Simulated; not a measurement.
# GdSe (Fm-3m): equation of state, part 2 of 2

Earlier steps stand in the parts before.

## 4. Single point, PBEsol, collinear spin, ferromagnetic start, 23.54 Å³/atom (volume scaled by 0.98)

The input, input.yaml:

```yaml
crystal:
  lattice:
    - [0.0, 2.8661336447, 2.8661336447]
    - [2.8661336447, 0.0, 2.8661336447]
    - [2.8661336447, 2.8661336447, 0.0]
  atoms:
    - { symbol: Gd, position: [0.0, 0.0, 0.0], spin: 7.0 }
    - { symbol: Se, position: [0.5, 0.5, 0.5] }
hamiltonian:
  xc: pbesol
  pseudopotentials: { kind: paw }
magnetization:
  spin_polarized: true
kpoints:
  mp_grid: { grid: [8, 8, 8] }
scf:
  occupations: { method: fermi_dirac, width: 0.05 }
output:
  forces: true
  stress: true
  eigenvalues: true
  write_density: true
  write_potential: true
  elf: true
  volumetric_format: npy
```

Command:

```console
$ dft run input.yaml --threads 2 --pin off --max-ram 5632MiB --backend cpu --events-out ev --progress --plain --runs-dir out
```

Run time: 4.8 s. Hardware: 2 threads of Arm Neoverse V1, shared host; peak memory 0.4 GiB.

The run converged. Its results:

* Free energy: -14656.0496 eV
* Pressure: 1.0 GPa
* Band gap on the k mesh: none (metal or under the smearing width)
* Net moment: 6.75 μB per cell
* Absolute moment: 6.86 μB per cell
* Site moments: Gd +6.75; Se -0.03 μB

Caveat: spin-orbit coupling is left out, which moves the levels of the heavy elements; a cell with one magnetic atom can't hold antiferromagnetic order, which such compounds often take; without U or exact exchange the f levels are misplaced, which can close gaps and shift moments and volumes; the PAW data sets come from PBE, with cores solved anew for the run's functional, which leaves a small shift of forces and pressure.

## 5. Single point, PBEsol, collinear spin, ferromagnetic start, 24.02 Å³/atom

Changes to input.yaml since step 4:

```diff
@@ -2,5 +2,5 @@
   lattice:
-    - [0.0, 2.8661336447, 2.8661336447]
-    - [2.8661336447, 0.0, 2.8661336447]
-    - [2.8661336447, 2.8661336447, 0.0]
+    - [0.0, 2.8855, 2.8855]
+    - [2.8855, 0.0, 2.8855]
+    - [2.8855, 2.8855, 0.0]
   atoms:
```

Command:

```console
$ dft run input.yaml --threads 2 --pin off --max-ram 5632MiB --backend cpu --events-out ev --progress --plain --runs-dir out
```

Wall time 5.2 s (2 threads of Arm Neoverse V1, shared host); peak memory 0.41 GiB.

The run converged. Its results:

```
Free energy            : -14656.0510 eV
Pressure               : -0.6 GPa
Band gap on the k mesh : none (metal or under the smearing width)
Net moment             : 6.75 μB per cell
Absolute moment        : 6.86 μB per cell
Site moments           : Gd +6.75; Se -0.03 μB
```

Caveat: spin-orbit coupling is left out, which moves the levels of the heavy elements; a cell with one magnetic atom can't hold antiferromagnetic order, which such compounds often take; without U or exact exchange the f levels are misplaced, which can close gaps and shift moments and volumes; the PAW data sets come from PBE, with cores solved anew for the run's functional, which leaves a small shift of forces and pressure.

## 6. Single point, PBEsol, collinear spin, ferromagnetic start, 24.51 Å³/atom (volume scaled by 1.02)

Changes to input.yaml since step 5:

```diff
@@ -2,5 +2,5 @@
   lattice:
-    - [0.0, 2.8855, 2.8855]
-    - [2.8855, 0.0, 2.8855]
-    - [2.8855, 2.8855, 0.0]
+    - [0.0, 2.9046098284, 2.9046098284]
+    - [2.9046098284, 0.0, 2.9046098284]
+    - [2.9046098284, 2.9046098284, 0.0]
   atoms:
```

Potentials or basis: built-in PAW.

Command:

```console
$ dft run input.yaml --threads 2 --pin off --max-ram 5632MiB --backend cpu --events-out ev --progress --plain --runs-dir out
```

The program printed:

```text
Warning: RAYON_NUM_THREADS=2 ignored (pool sized by the plan → 2); use --threads N
Engine: dft, aarch64-unknown-linux-gnu
Pseudopotentials: kind: paw
Pseudopotential: Gd, paw, valence charge 18, recommended cutoff 420 eV (normal), Gd.paw
Pseudopotential: Se, paw, valence charge 16, recommended cutoff 420 eV (normal), Se.paw
Functional definition: PBEsol
  exchange = pbesol_x
  correlation = pbesol_c
Crystal: 2 atoms, lattice volume = 49.011 Å³
Basis set: ecut = 420 eV, 941 PW (Γ), exchange–correlation on 60×60×60 points (8 copies of the dense FFT grid, shifted against one another)
Bands: 25, of which v1, the nominal top of the filled ones, is band 17 counted from 1 (16 counted from 0)
Symmetry: 48 space group operations
Space group: Fm-3m (ITA 225), of the structure as read, at distance tolerance 3.7e-5 Å
Magnetic group: BNS 225.116 (UNI 1618), of the structure as read, at distance tolerance 3.7e-5 Å
k-points: 29 of 512
Non-local potential: Gd, projectors of the file, l = 0: 3, l = 1: 2, l = 2: 2, l = 3: 3
Non-local potential: Se, projectors of the file, l = 0: 2, l = 1: 2, l = 2: 3, l = 3: 1
PAW form: soft (Blöchl's): semilocal exchange-correlation on the pseudo side does not see the compensation charge
PAW frozen core: Gd, regenerated for the run's functional, and the local potential with it (the file was generated under x = pbe(κ = 0.804, μ = 0.2195149727645171), c = pbe(β = 0.06672455060314922))
PAW frozen core: Se, regenerated for the run's functional, and the local potential with it (the file was generated under x = pbe(κ = 0.804, μ = 0.2195149727645171), c = pbe(β = 0.06672455060314922))
PAW one-centre angular grid: Gd, 590 points (default); XC on 64 Gauss nodes
[... 33 lines left out ...]
  E_band       = -324.413574
  E_kinetic    = 520.913445
  E_local      = -4207.780233  (includes V_loc(G=0)·N_el)
  E_nonlocal   = -292.857861
  E_hartree    = 1949.391955
  E_xc         = -334.920194
  E_vxc        = -350.621827  (∫ρ·V_xc dr)
  E_paw        = -8218.723878  (= ΣΔE_a)
  E_vpaw       = 107.157649  (= ΣTr[D̂ρ^β])
  E_aug_tail   = -0.000595  (compensation charges beyond the density's cutoff)
  E_ewald      = -4073.721257
  E_core_change = 1.669621  (= ΣΔE_core)
  E_smearing   = -0.014250  (= −TS)
  E_closure    = 0.000000  (closes the sum)
  Σ components = -14656.043246   (vs F -14656.043246, Δ=0.00e0)
--- Forces (eV/Å), atoms counted from 1 ---
  atom   1  Gd    -0.00000000    -0.00000000     0.00000000
  atom   2  Se     0.00000000     0.00000000    -0.00000000
  max |Σ_I F_I| component: 2.63e-30 eV/Å
--- Stress (GPa, compression-positive) ---
       -1.982908       0.000000       0.000000
        0.000000      -1.982908       0.000000
        0.000000       0.000000      -1.982908
  P = ⅓ Tr σ = -1.9829 GPa (-19.829 kbar)
--- Band table (eV; the first three rows and the last of 58) ---
  k-point 0 ↑: bands = ["-34.9507", "-34.9507", "-34.9398", "-34.9398", "-34.9398", "-31.5471", "-9.0068", "-9.0068", "-9.0068", "-0.9819", "9.0050", "9.0050", "9.0050", "9.2862", "9.3319", "9.3319", "9.3319", "11.4992", "11.4992", "11.4992", "13.7648", "13.7648", "13.7648", "14.5095", "14.5865"]
  k-point 1 ↑: bands = ["-34.9507", "-34.9507", "-34.9398", "-34.9398", "-34.9398", "-31.5451", "-9.0585", "-9.0098", "-9.0098", "-0.8355", "8.9138", "9.0094", "9.0094", "9.2913", "9.3214", "9.3214", "9.3324", "10.6121", "10.9828", "10.9828", "13.9430", "14.0637", "14.0637", "15.3600", "15.3600"]
  k-point 2 ↑: bands = ["-34.9507", "-34.9507", "-34.9398", "-34.9397", "-34.9397", "-31.5405", "-9.1789", "-9.0170", "-9.0170", "-0.4690", "8.4355", "9.0273", "9.0273", "9.2983", "9.2983", "9.3032", "9.3334", "9.6476", "10.1789", "10.1789", "14.2850", "14.7945", "14.7945", "17.0079", "17.0079"]
  k-point 28 ↓: bands = ["-34.9570", "-34.9566", "-34.9462", "-34.9462", "-34.9460", "-28.5619", "-7.0779", "-7.0779", "-7.0278", "-0.1791", "9.0003", "9.4244", "9.4244", "13.9749", "13.9749", "14.2537", "14.2537", "14.2819", "14.3144", "14.3835", "15.6512", "15.6512", "17.0368", "17.8583", "18.3925"]
```

rho_z.tsv:

```text
# z_ang	rho[e/angstrom^3]	rho_spin[e/angstrom^3]
# format = dft-planar-average/11
# lattice	0.000000000	2.904609828	2.904609828
# lattice	2.904609828	0.000000000	2.904609828
# lattice	2.904609828	2.904609828	0.000000000
# sites	2
# site	64	0.000000000	0.000000000	0.000000000
# site	34	2.904609828	2.904609828	2.904609828
0.000000	1.094262e0	6.083436e-1
0.136925	1.059166e0	5.691949e-1
0.273849	9.599377e-1	4.653720e-1
0.410774	8.156664e-1	3.308698e-1
0.547698	6.554257e-1	2.034555e-1
0.684623	5.094116e-1	1.082335e-1
[... 22 lines left out ...]
3.833889	9.599377e-1	4.653720e-1
3.970814	1.059166e0	5.691949e-1
```

Wall time 4.8 s (2 threads of Arm Neoverse V1, shared host); peak memory 0.41 GiB.

Results:

- Free energy: -14656.0432 eV
- Pressure: -2.0 GPa
- Band gap on the k mesh: none (metal or under the smearing width)
- Net moment: 6.75 μB per cell
- Absolute moment: 6.86 μB per cell
- Site moments: Gd +6.75; Se -0.03 μB

Caveat: spin-orbit coupling is left out, which moves the levels of the heavy elements; a cell with one magnetic atom can't hold antiferromagnetic order, which such compounds often take; without U or exact exchange the f levels are misplaced, which can close gaps and shift moments and volumes; the PAW data sets come from PBE, with cores solved anew for the run's functional, which leaves a small shift of forces and pressure.

## 7. Single point, PBEsol, collinear spin, ferromagnetic start, 24.99 Å³/atom (volume scaled by 1.04)

The input, input.yaml:

```yaml
crystal:
  lattice:
    - [0.0, 2.9234714597, 2.9234714597]
    - [2.9234714597, 0.0, 2.9234714597]
    - [2.9234714597, 2.9234714597, 0.0]
  atoms:
    - { symbol: Gd, position: [0.0, 0.0, 0.0], spin: 7.0 }
    - { symbol: Se, position: [0.5, 0.5, 0.5] }
hamiltonian:
  xc: pbesol
  pseudopotentials: { kind: paw }
magnetization:
  spin_polarized: true
kpoints:
  mp_grid: { grid: [8, 8, 8] }
scf:
  occupations: { method: fermi_dirac, width: 0.05 }
output:
  forces: true
  stress: true
  eigenvalues: true
```

Command:

```console
$ dft run input.yaml --threads 2 --pin off --max-ram 5632MiB --backend cpu --events-out ev --progress --plain --runs-dir out
```

It took 5.2 s on 2 threads of Arm Neoverse V1, shared host; peak memory 0.4 GiB.

Results (log left out):

```yaml
Free_energy: -14656.0275 eV
Pressure: -3.3 GPa
Band_gap_on_the_k_mesh: none (metal or under the smearing width)
Net_moment: 6.75 μB per cell
Absolute_moment: 6.86 μB per cell
Site_moments: Gd +6.75; Se -0.03 μB
```

Caveat: spin-orbit coupling is left out, which moves the levels of the heavy elements; a cell with one magnetic atom can't hold antiferromagnetic order, which such compounds often take; without U or exact exchange the f levels are misplaced, which can close gaps and shift moments and volumes; the PAW data sets come from PBE, with cores solved anew for the run's functional, which leaves a small shift of forces and pressure.

## 8. Single point, PBEsol, collinear spin, ferromagnetic start, 25.47 Å³/atom (volume scaled by 1.06)

Changes to input.yaml since step 7:

```diff
@@ -2,5 +2,5 @@
   lattice:
-    - [0.0, 2.9234714597, 2.9234714597]
-    - [2.9234714597, 0.0, 2.9234714597]
-    - [2.9234714597, 2.9234714597, 0.0]
+    - [0.0, 2.9420927991, 2.9420927991]
+    - [2.9420927991, 0.0, 2.9420927991]
+    - [2.9420927991, 2.9420927991, 0.0]
   atoms:
@@ -21 +21,5 @@
   eigenvalues: true
+  write_density: true
+  write_potential: true
+  elf: true
+  volumetric_format: npy
```

Command:

```console
$ dft run input.yaml --threads 2 --pin off --max-ram 5632MiB --backend cpu --events-out ev --progress --plain --runs-dir out
```

Run time: 4.9 s. Hardware: 2 threads of Arm Neoverse V1, shared host; peak memory 0.41 GiB.

The run converged. Its results:

```
Free energy            : -14656.0045 eV
Pressure               : -4.4 GPa
Band gap on the k mesh : none (metal or under the smearing width)
Net moment             : 6.75 μB per cell
Absolute moment        : 6.85 μB per cell
Site moments           : Gd +6.75; Se -0.03 μB
```

Caveat: spin-orbit coupling is left out, which moves the levels of the heavy elements; a cell with one magnetic atom can't hold antiferromagnetic order, which such compounds often take; without U or exact exchange the f levels are misplaced, which can close gaps and shift moments and volumes; the PAW data sets come from PBE, with cores solved anew for the run's functional, which leaves a small shift of forces and pressure.

## 9. Equation of state, PBEsol, collinear spin, ferromagnetic start

Potentials or basis: built-in PAW.

No new run: the results of the series are fitted here.

Results:

| Property | Result |
| --- | --- |
| Equilibrium volume | 23.85 Å³/atom |
| Bulk modulus | 78 GPa |
| Pressure derivative of the bulk modulus | 4.6 |

Energy against volume, from the lowest point:
```tsv
volume (Å³/atom)	energy (meV/atom)
22.583	17.82
23.064	6.41
23.544	0.67
24.025	0.00
24.505	3.85
24.986	11.74
25.466	23.24
```

Caveat: spin-orbit coupling is left out, which moves the levels of the heavy elements; without U or exact exchange the f levels are misplaced, which can close gaps and shift moments and volumes. The state reached can hang on the start; a lower one may exist.
